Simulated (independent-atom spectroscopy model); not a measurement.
**CoNi₂S₄: ion backscattering**

Material: CoNi₂S₄, density 4.892 g/cm³ (from a DFT-relaxed cell). Simulated ion backscattering from a thin film (Rutherford cross sections with L'Ecuyer screening, mean atomic weights, no energy loss or resonances); ideal resolution, and atoms about as light as the ion give no peak.

Input settings:

```yaml
task: "rbs"
elements: ["Co", "Ni", "S"]
counts: [1, 2, 4]
density: 4.892   # g/cm^3
ion: "He"
ion_energy: 1.0   # MeV
scattering_angle: 120   # deg
```

Conditions: 1 MeV ⁴He ions, scattering angle 120°.

| energy (keV) | assignment | relative intensity | kinematic factor | cross section (b/sr) |
| --- | --- | --- | --- | --- |
| 686 | S | 64.8 | 0.6861 | 2.31 |
| 815 | Ni | 100.0 | 0.8147 | 7.12 |
| 815 | Co | 46.5 | 0.8154 | 6.63 |

Q: How do the shares of the listed intensity compare with the atomic fractions?

A: Ni: 47.3 % of the intensity, 28.6 % of the atoms; S: 30.7 % of the intensity, 57.1 % of the atoms; Co: 22.0 % of the intensity, 14.3 % of the atoms. The Rutherford cross section grows roughly as Z².
